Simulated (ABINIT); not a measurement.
Crystal: CaF2 (Fluorite).

```xyz
3
Lattice="0.0000 2.7310 2.7310 2.7310 0.0000 2.7310 2.7310 2.7310 0.0000" Properties=species:S:1:pos:R:3 pbc="T T T"
Ca    0.0000    0.0000    0.0000
F     4.0965    4.0965    4.0965
F     1.3655    1.3655    1.3655
```

Base run:

| Property | Result |
| --- | --- |
| Program | ABINIT 10.8.3 (patched build) |
| Functional | PBE-EpsX |
| Potentials or basis | SPMS NC PBE v1.0 |
| Cutoff | 952 eV |
| k mesh | 6 × 6 × 6 |
| Occupations | fermi-dirac, width 0.05 eV |
| Spin | no spin polarisation |

Its results: band gap on the k mesh 12.26 eV, indirect (least direct gap 12.55 eV).

Q: The run is repeated on the same cell with these changes: functional from PBE-EpsX to PBE; potentials or basis from SPMS NC PBE v1.0 to PseudoDojo NC SR PBE v0.4.1 standard. What comes out?

A: Band gap on the k mesh 7.33 eV, indirect (least direct gap 7.59 eV).

Caveats: exact exchange is summed on a coarse mesh, which widens gaps by tenths of an eV (some runs).

A k mesh can miss the band edges.

Wall time of the runs with 3 atoms in the input: PBE single point, 8.3 s; PBE-EpsX single point, 31 min. They ran on 4 MPI ranks of Arm Neoverse V1. Launch command: `mpirun --bind-to none -np 4 abinit run.abi > log 2>&1`. Each time covers all that its run computed. The hosts were shared with other jobs, which can slow a run.
